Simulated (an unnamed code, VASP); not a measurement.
This is a calculation of Ta2C for VASP 6.6.1.

Contents of INCAR:

```
  ALGO = Normal
  EDIFF = 1E-7
  ENCUT = 520
  GGA = PE
  ISIF = 2
  ISMEAR = -1
  LASPH = T
  LCHARG = F
  LREAL = F
  LWAVE = F
  NBANDS = 20
  NELM = 60
  PREC = Accurate
  SIGMA = 0.05
```

Contents of KPOINTS:

```
k-points
0
Gamma
  10 10 6
```

Contents of POSCAR:

```
Ta2C
1.0
    3.1059000000      0.0000000000      0.0000000000
   -1.5529500000      2.6897883016      0.0000000000
    0.0000000000      0.0000000000      4.9464000000
Ta C
2 1
Direct
    0.6786540000      0.3414230000      0.7517690000
    0.3298610000      0.6662120000      0.2591680000
    0.0109990000     -0.0004500000      0.0059950000
```

Potentials or basis: VASP PAW PBE potentials, release 64 (Ta_pv, C).

Launch:

```bash
$ cat potpaw_PBE.64/Ta_pv/POTCAR potpaw_PBE.64/C/POTCAR > POTCAR
$ mpirun -np 1 vasp_std > vasp.out
```

Task: Translate it to the unnamed code. Potentials there: unnamed-code PAW.

Result: As run (the cutoff follows the program's own potentials):

Contents of input.yaml:

```yaml
crystal:
  lattice:
    - [3.1059, 0.0, 0.0]
    - [-1.55295, 2.6897883016, 0.0]
    - [0.0, 0.0, 4.9464]
  atoms:
    - { symbol: Ta, position: [0.678654, 0.341423, 0.751769] }
    - { symbol: Ta, position: [0.329861, 0.666212, 0.259168] }
    - { symbol: C, position: [0.010999, -0.00045, 0.005995] }
hamiltonian:
  xc: pbe
  pseudopotentials: { kind: paw }
kpoints:
  mp_grid: { grid: [10, 10, 6] }
scf:
  occupations: { method: fermi_dirac, width: 0.05 }
output:
  forces: true
  stress: true
  eigenvalues: true
```

Potentials or basis: unnamed-code PAW.

Command:

```console
$ dft run input.yaml --threads 1 --pin off --max-ram 3584MiB --backend cpu --events-out ev --progress --plain --runs-dir out
```

Both were run:

|  | VASP | unnamed code | unnamed code less VASP |
| --- | --- | --- | --- |
| gap on the k mesh at the Fermi level (eV) | none | none | - |
| pressure (GPa) | 4.0 | 3.6 | -0.40 |
| largest component of the traceless stress (GPa) | 1.00 | 0.99 | -0.006 |
| rms of the force components (eV/Å) | 0.248 | 0.248 | -0.0001 |

Atom by atom the forces differ by 0.018 eV/Å (rms over components). A gap of «none» marks a metal or a gap that the smearing closes. The functional is the same, so the differences come from potentials, cutoffs and numerics. The two sets of potentials don't hold the same shells in valence.

The runs have no spin-orbit coupling, so splittings on Ta are missing.

How long it took:

- unnamed code: 13 s of wall time on 1 thread of an Intel Xeon at 2.3 GHz, started by `dft run input.yaml --threads 1 --pin off --max-ram 3584MiB --backend cpu --events-out ev --progress --plain --runs-dir out`.

Each time is that of a single run on a host shared with other jobs, which can slow it. A run may also have computed things that aren't shown. The unnamed code was a development build.
